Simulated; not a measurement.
A run of the program is set up as follows.

input

```
crystal:
  lattice:
    - [0.0, 2.92585, 2.92585]
    - [2.92585, 0.0, 2.92585]
    - [2.92585, 2.92585, 0.0]
  atoms:
    - { symbol: Hg, position: [0.0, 0.0, 0.0] }
    - { symbol: S, position: [0.75, 0.75, 0.75] }
hamiltonian:
  xc: pbe0
  pseudopotentials: { kind: paw }
kpoints:
  mp_grid: { grid: [6, 6, 6] }
scf:
  occupations: { method: fermi_dirac, width: 0.05 }
output:
  forces: true
  stress: true
  eigenvalues: true
  write_density: true
  write_potential: true
  elf: true
  volumetric_format: npy
```

Problem. Estimate the band gap on the k mesh.

Solution. 1.03 eV, direct.

Problem. What does it give for the pressure?

Solution. 2.2 GPa.

Caveat: spin-orbit coupling is left out, which moves the levels of the heavy elements; the PAW data sets come from PBE, with cores solved anew for the run's functional, which leaves a small shift of forces and pressure; the thresholds are loose for stress.

The PBE0 single point behind this (2 atoms in its input) took 23 s on one NVIDIA H100 GPU, with 2 threads of AMD EPYC 7R13 (Zen 3). The host was shared with other jobs. The program was a development build.
